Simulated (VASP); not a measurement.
The system is CrB.

```
Cr B
1.0
     1.48000   -3.90500    0.00000
     1.48000    3.90500    0.00000
     0.00000    0.00000    2.94000
Cr B
2 2
Direct
  0.85400 0.14600 0.75000
  0.14600 0.85400 0.25000
  0.55000 0.45000 0.75000
  0.45000 0.55000 0.25000
```

| Property | Result |
| --- | --- |
| Program | VASP 6.6.1 |
| Task | relaxation of cell and atoms |
| Functional | PBEsol |
| Potentials or basis | VASP PAW PBE potentials, release 64 (Cr_pv, B) |
| Cutoff | 600 eV |
| k mesh | 8 × 8 × 6 |
| Occupations | gaussian, width 0.1 eV |
| Spin | no spin polarisation |

At the start: pressure -8.0 GPa; volume 8.50 Å³/atom.

Problem. How do energy, volume and symmetry change on relaxing?

Solution. Over 6 steps the energy falls by 80.9 meV/atom and the volume is 8.13 Å³/atom (-4.3 %); space group Cmcm (No. 63, to 0.05 Å).

Step by step:
| step | energy change (eV) | largest force (eV/Å) | pressure (GPa) | volume (Å³) |
| --- | --- | --- | --- | --- |
| 1 | 0.0000 | 2.2368 | -7.99 | 33.98 |
| 2 | -0.3045 | 0.2007 | 5.89 | 31.93 |
| 3 | -0.3067 | 0.3124 | 4.53 | 32.08 |
| 4 | -0.3134 | 0.1860 | -4.77 | 32.99 |
| 5 | -0.3196 | 0.1758 | -1.12 | 32.61 |
| 6 | -0.3234 | 0.0079 | -0.03 | 32.52 |

Final structure:
```yaml
crystal:
  lattice:
    - [1.44375, -3.89142, 0.00000]
    - [1.44375, 3.89142, 0.00000]
    - [0.00000, 0.00000, 2.89452]
  atoms:
    - { symbol: Cr, position: [0.85441, 0.14559, 0.75000] }
    - { symbol: Cr, position: [0.14559, 0.85441, 0.25000] }
    - { symbol: B, position: [0.56521, 0.43479, 0.75000] }
    - { symbol: B, position: [0.43479, 0.56521, 0.25000] }
```

Caveat: the PAW data sets were made with another functional, which shifts forces and pressure a little.

Time and hardware: the PBEsol cell relaxation behind this (4 atoms in its input) took 3.4 min (wall time) on one MPI rank of Intel Xeon Platinum 8488C (Sapphire Rapids). Launch command: `mpirun -np 1 vasp_std > vasp.out`. The host was shared with other jobs, which can slow a run.
